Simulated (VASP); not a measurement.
# BW2: band structure with RPBE

The system is BW2.

```xyz
6
Lattice="-2.7840 2.7840 2.3720 2.7840 -2.7840 2.3720 2.7840 2.7840 -2.3720" Properties=species:S:1:pos:R:3 pbc="T T T"
W     0.9421    1.8419    2.3720
W     1.8419   -0.9421    2.3720
W     1.8419    0.9421    0.0000
W     0.9421    3.7261    0.0000
B     0.0000    0.0000    3.5580
B     0.0000    0.0000    1.1860
```

```yaml
Program: VASP 6.6.1
Task: band structure
Functional: RPBE
Potentials_or_basis: VASP PAW PBE potentials, release 64 (W_sv, B)
Cutoff: 520 eV
k_mesh: 5 × 5 × 5
Occupations: fermi-dirac, width 0.05 eV
Spin: no spin polarisation
Further_INCAR_settings: ALGO = Fast; EDIFF = 1e-06
```

```
Pressure                : 9.3 GPa
Largest force           : 0.162 eV/Å
Band gap along the path : none (metal or under the smearing width)
```

Forces in eV/Å, atoms in the order of the input:
```
W   -0.114  0.114  0.000
W    0.114  0.114  0.000
W    0.114 -0.114  0.000
W   -0.114 -0.114  0.000
B    0.000  0.000  0.000
B    0.000  0.000  0.000
```

Stress tensor (GPa, compression positive):
```
 8.80  0.00  0.00
 0.00  8.80  0.00
 0.00  0.00 10.42
```

Levels at the corners of the path, in eV from the Fermi level:
```tsv
point	band 28	band 29	band 30	band 31	band 32	band 33	band 34	band 35
Γ	-2.76	-1.44	-1.06	0.04	0.79	0.79	1.45	2.42
X	-2.22	-1.19	-0.51	-0.51	0.38	0.41	0.76	2.86
X	-2.22	-1.19	-0.51	-0.51	0.38	0.41	0.76	2.86
M	-1.89	-1.89	-1.86	-1.03	0.07	0.07	0.23	1.51
M	-1.89	-1.89	-1.86	-1.03	0.07	0.07	0.23	1.51
Γ	-2.76	-1.44	-1.06	0.04	0.79	0.79	1.45	2.42
Γ	-2.76	-1.44	-1.06	0.04	0.79	0.79	1.45	2.42
Z	-1.86	-1.86	-1.29	-0.92	-0.34	-0.34	0.63	0.99
Z	-1.86	-1.86	-1.29	-0.92	-0.34	-0.34	0.63	0.99
P	-3.19	-2.06	-2.06	0.13	0.13	1.52	1.52	2.61
P	-3.19	-2.06	-2.06	0.13	0.13	1.52	1.52	2.61
N	-2.91	-1.72	-1.72	0.32	0.32	1.96	1.96	2.56
N	-2.91	-1.72	-1.72	0.32	0.32	1.96	1.96	2.56
Z1	-1.86	-1.86	-1.29	-0.92	-0.34	-0.34	0.63	0.99
Z1	-1.86	-1.86	-1.29	-0.92	-0.34	-0.34	0.63	0.99
M	-1.89	-1.89	-1.86	-1.03	0.07	0.07	0.23	1.51
X	-2.22	-1.19	-0.51	-0.51	0.38	0.41	0.76	2.86
P	-3.19	-2.06	-2.06	0.13	0.13	1.52	1.52	2.61
```

Wall time 3.5 min on 1 thread of Intel(R) Xeon(R) Platinum 8488C (Sapphire Rapids) (shared host), peak memory 0.25 GiB.

Caveat: the PAW data sets were made with another functional, which shifts forces and pressure a little; spin-orbit coupling is left out, which moves the levels of the heavy elements.
